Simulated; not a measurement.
## CaHg: short molecular dynamics at 450 K

All numbers below come from DFT PBE, scalar-relativistic, plane waves, PAW. Settings: plane waves to 420 eV, k-mesh 2×2×2 (shifted by 0.5, 0.5, 0.5 steps), Fermi–Dirac smearing 0.05 eV. The mesh is coarse. Spin–orbit coupling is left out, which matters for the heavy elements here. No spin polarisation.

16 atoms, starting at 1.01 times the perfect crystal's volume (space group Pm-3m, the cell as given, not relaxed at this level); constant energy, velocities drawn at 450 K, fixed cell; 25 steps of 6 fs. The run is short and not equilibrated. The crystal has no gap, and so coarse a mesh can leave errors of tens of meV/atom and of a GPa or more. The time step is on the long side.

First frame:

```
CELL_PARAMETERS angstrom
0.00000 7.53426 0.00000
0.00000 0.00000 7.53426
7.53426 0.00000 0.00000
ATOMIC_POSITIONS crystal
Ca 0.00000 0.00000 0.00000
Ca 0.00000 0.50000 0.00000
Ca 0.50000 0.00000 0.00000
Ca 0.50000 0.50000 0.00000
Ca 0.00000 0.00000 0.50000
Ca 0.00000 0.50000 0.50000
Ca 0.50000 0.00000 0.50000
Ca 0.50000 0.50000 0.50000
Hg 0.25000 0.25000 0.25000
Hg 0.25000 0.75000 0.25000
Hg 0.75000 0.25000 0.25000
Hg 0.75000 0.75000 0.25000
Hg 0.25000 0.25000 0.75000
Hg 0.25000 0.75000 0.75000
Hg 0.75000 0.25000 0.75000
Hg 0.75000 0.75000 0.75000
```

| Item | Value |
| --- | --- |
| Mean temperature over the second half | 256 K |
| Mean pressure over the second half (kinetic part included) | 2.4 GPa |
| Mean potential energy above the perfect crystal (as given, at volume ratio 1; besides heat the difference comes from the crystal's own pressure of 2.1 GPa; the free energy holds the electrons' entropy) | 20 meV/atom |
| Drift of the conserved energy over the run | 0.097 meV/atom |
| Mean-square drift of Ca from first to last step (mean shift of all atoms removed) | 0.02 Å² |
| Mean-square drift of Hg from first to last step (mean shift of all atoms removed) | 0.03 Å² |

Pair distribution functions g(r), second half of the run, up to half the cell's height:

```tsv
r (Å)	Ca-Ca	Ca-Hg	Hg-Hg
2.85	0.0	0.0	0.0
2.95	0.0	0.8	0.0
3.05	0.0	2.9	0.0
3.15	0.0	5.9	0.0
3.25	0.0	10.5	0.0
3.35	0.0	7.9	0.0
3.45	0.0	3.3	0.6
3.55	0.6	0.7	1.6
3.65	3.4	0.0	2.3
```

Along the run (potential energy from its first value; pressure with the kinetic part):

```tsv
t (fs)	T (K)	ΔE_pot (meV/atom)	P (GPa)
0.0	450	0.0	2.0
6.0	443	0.9	2.0
12.0	421	3.5	2.1
18.0	387	7.7	2.1
24.0	343	13.1	2.2
30.0	292	19.2	2.3
36.0	239	25.7	2.4
42.0	190	31.7	2.5
48.0	148	36.8	2.6
54.0	117	40.5	2.6
60.0	101	42.5	2.7
66.0	100	42.6	2.7
72.0	113	41.0	2.7
78.0	138	38.0	2.6
84.0	170	34.1	2.6
90.0	204	29.9	2.5
96.0	238	25.8	2.4
102.0	266	22.3	2.4
108.0	288	19.6	2.3
114.0	303	17.9	2.3
120.0	309	17.2	2.3
126.0	307	17.3	2.3
132.0	300	18.3	2.3
138.0	287	19.8	2.3
144.0	271	21.8	2.4
150.0	253	24.0	2.4
```

Wall times with 16 atoms in the input: PBE single point, 1 s; PBE dynamics run, 86 s. They ran on 4 threads (processor not recorded). Launch command: `dft run input.yaml --threads 4 --pin off --max-ram 5120MiB --backend cpu --events-out ev --progress --plain --runs-dir out`. This isn't a like-for-like benchmark. The program was a development build.
